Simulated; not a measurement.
## Generalised stacking fault in TiAl2

Computed with DFT PBEsol, scalar-relativistic, plane waves, PAW. Settings: plane waves to 420 eV, k-mesh 12×12×4 (Γ-centred), Gaussian smearing 0.15 eV. No spin polarisation. Energies are free energies at this smearing, counted from the undisturbed cell; pressure is positive in compression.

The starting cell (relaxed at this level; it needn't be the usual structure):

```xyz
12
Lattice="-3.9007 0.0000 0.0000 0.0000 0.0000 -3.9724 0.0000 -12.0526 0.0000" Properties=species:S:1:pos:R:3 pbc="T T T"
Ti    0.0000   -6.9678    0.0000
Ti   -1.9503   -0.9415    0.0000
Ti    0.0000   -3.2021    0.0000
Ti   -1.9503   -9.2284    0.0000
Al    0.0000  -11.1112    0.0000
Al   -1.9503   -5.0850    0.0000
Al    0.0000   -9.0273   -1.9862
Al   -1.9503   -3.0010   -1.9862
Al    0.0000   -1.1426   -1.9862
Al   -1.9503   -7.1689   -1.9862
Al    0.0000   -5.0850   -1.9862
Al   -1.9503  -11.1112   -1.9862
```

The cut lies on the cell's a–b face, a (0 -1 0) plane (indices in the standard cell, whose axes needn't be the Cartesian ones shown) of area 15.50 Å², between layers 1.88 Å apart. Vector c is tilted by f times 1·a + 0·b (length 3.901 Å) with the atoms' Cartesian places fixed: one unrelaxed fault a cell. The cell is metallic on the mesh throughout.

```tsv
f	γ (mJ/m²)	shear traction, the slope of γ along the slip (GPa)
0.0000	0	0.0
0.1000	403	21.0
0.2000	1668	43.6
0.3000	3687	56.8
0.4000	5719	41.3
```

By symmetry 0.6000 repeats 0.4000, 0.8000 repeats 0.2000 in energy, with the opposite slope along the path.

Cost: 5 runs of about 10 core-minutes in all, on Arm Neoverse V2 (shared hosts).